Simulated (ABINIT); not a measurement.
Runs of ABINIT 10.8.3 (patched build) on AlN. Symmetry: P6_3mc, No. 186, hexagonal system. Conventional cell: a = 3.113 Å, b = 3.113 Å, c = 4.981 Å, α = 90.00°, β = 90.00°, γ = 120.00°. Around Al (site symmetry 3m) lie 4 N at 1.89 Å. Around N (site symmetry 3m) lie 4 Al at 1.89 Å. 

| task | level | potentials or basis | cell | k mesh | cutoff (eV) | smearing | fine-grid cutoff | cell freedom (optcell) | optimiser (ionmov) | cutoff smearing ecutsm (Ha) | force stop (Ha/bohr) | mesh quality | gap on the mesh (eV) | pressure (GPa) | largest force (eV/Å) |
| --- | --- | --- | --- | --- | --- | --- | --- | --- | --- | --- | --- | --- | --- | --- | --- |
| single point | r2SCAN | JTH PAW PBE v2.0 | as given | 4 × 4 × 2 | 816 | fermi-dirac 0.05 eV | 1414.99 eV | - | - | - | - | coarse | 4.80 | (b) | 0.16 |
| band structure | PBE | JTH PAW PBE v2.0 | as given | 10 × 10 × 6 | 680 | fermi-dirac 0.05 eV | 1278.94 eV | - | - | - | - | not flagged | 4.20 | - | 0.13 |
| relaxation of cell and atoms | LDA | PseudoDojo NC SR LDA v0.4.1 standard | relaxed | 8 × 8 × 4 | 980 | fermi-dirac 0.05 eV | - | 2 | 22 | 0.5 | 2e-05 | not flagged | 4.49 | 0.0 | - |
| band structure | OLYP | JTH PAW PBE v2.0 | as given | 10 × 10 × 6 | 680 | fermi-dirac 0.05 eV | 1278.94 eV | - | - | - | - | not flagged | 4.36 | - | 0.14 |
| elastic constants | LDA | PseudoDojo NC SR LDA v0.4.1 standard | cell relaxed at zero pressure by an earlier run | 8 × 8 × 4, shifted | 980 | fixed | - | - | - | 0.5 | - | not flagged | - | 0.0 | - |
| single point | PBEsol | JTH PAW PBE v2.0 | as given | 13 × 13 × 8 | 680 | fermi-dirac 0.05 eV | 1278.94 eV | - | - | - | - | not flagged | 4.12 | - | 0.13 |
| band structure | LDA | JTH PAW LDA v2.0 | as given | 10 × 10 × 6 | 680 | fermi-dirac 0.05 eV | 1278.94 eV | - | - | - | - | not flagged | 4.23 | - | 0.11 |
| single point | LDA | PseudoDojo NC SR LDA v0.4.1 standard | cell relaxed | 8 × 8 × 4 | 980 | fermi-dirac 0.05 eV | - | - | - | - | - | not flagged | 4.49 | (c) | - |
| band structure | LDA-VWN | JTH PAW LDA v2.0 | as given | 10 × 10 × 6 | 680 | fermi-dirac 0.05 eV | 1278.94 eV | - | - | - | - | not flagged | (a) | - | 0.11 |
| single point | PBE | JTH PAW PBE v2.0 | as given | 6 × 6 × 4 | 680 | fermi-dirac 0.05 eV | 1278.94 eV | - | - | - | - | not flagged | 4.20 | - | 0.13 |
| band structure | LDA-Teter | JTH PAW LDA v2.0 | as given | 10 × 10 × 6 | 680 | fermi-dirac 0.05 eV | 1278.94 eV | - | - | - | - | not flagged | 4.23 | - | 0.11 |
| band structure | HCTH407 | JTH PAW PBE v2.0 | as given | 10 × 10 × 6 | 680 | fermi-dirac 0.05 eV | 1278.94 eV | - | - | - | - | not flagged | 4.58 | - | 0.14 |

Alike in all rows: no spin polarisation.

Task: Estimate the missing entries.

Result: (a) 4.24; (b) 2.5; (c) -0.5.

Caveats: some runs use coarse meshes; the PAW data sets were made with another functional, which shifts forces and pressure a little (some runs); the cutoff is too low for elastic constants (some runs); an odd mesh through Γ misses points on the zone boundary, where band edges often lie (some runs).

Run times: 12 timed runs behind this (inputs of 4 atoms) needed 15 s to 8.4 min of wall time each (median 60 s), on one thread of Arm Neoverse V2 or Intel Xeon 6975P-C (Granite Rapids). Of these: PBE single point, 15 s; r2SCAN single point, 24 s; LDA-Teter band structure, 57 s; PBE band structure, 64 s; HCTH407 band structure, 74 s; LDA elastic-constant run, 8.4 min. Each time covers all that its run computed. The hosts were shared with other jobs.
